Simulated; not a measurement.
## Al$_{3}$GaN$_{4}$: the gap against volume

Al$_{3}$GaN$_{4}$, Pm, a = 5.083 Å, b = 3.151 Å, c = 5.455 Å, β = 90.0°. The structure is a Materials Project entry; whether it is the stable form wasn't checked. The program: PBE, PAW, 420 eV, Γ-centred 6×8×4 mesh on 8 atoms, Gaussian smearing 0.02 eV; no spin polarisation. Shape and atoms are relaxed at each volume; x = ln(V/V0) with V0 = 10.922 Å³/atom. The gap is read at the mesh points alone.

| x | gap y (eV) |
| --- | --- |
| -0.1278 | 4.395 |
| -0.0943 | 4.128 |
| -0.0619 | 3.866 |
| -0.0305 | 3.615 |
| 0.0000 | 3.374 |
| 0.0296 | 3.144 |
| 0.0583 | 2.923 |
| 0.0953 | ? |

Fit a straight line to the other rows, give the volume deformation potential of the gap and its pressure coefficient, and predict the missing gap. B0 = 187.9 GPa.

Means x = -0.03237, y = 3.6350; Σ(Δx)² = 0.02693, ΣΔxΔy = -0.2133; the slope is their ratio. y = 3.3785 − 7.9233 x. The slope is the deformation potential a = dE_g/d ln V = -7.92 eV, and dE_g/dP = −a/B0 = 42.2 meV/GPa. At x = 0.0953 the fit asked for gives 2.623 eV. The run gave 2.643 eV, so the fit is 0.020 eV too low, 1.1 % of the span of the series, against an rms of 0.004 eV on the fitted rows. The row lies outside the fitted range. With a term in x² added, a fit to the same known rows predicts 2.638 eV, so most of the miss is curvature that the known rows already hold.

Semilocal functionals give gaps under the measured ones; changes of the gap mostly carry over better.

Wall times with 8 atoms in the input, where recorded: PBE cell relaxation, 40 s on 4 threads of Arm Neoverse V1; PBE fixed-volume relaxation (7 runs), 57 to 79 s each on 2 threads of Intel Xeon at 2.5 GHz (Skylake/Cascade Lake). The times give a sense of scale, and aren't a controlled comparison. The hosts were shared, so the times are rough. The program was a development build.
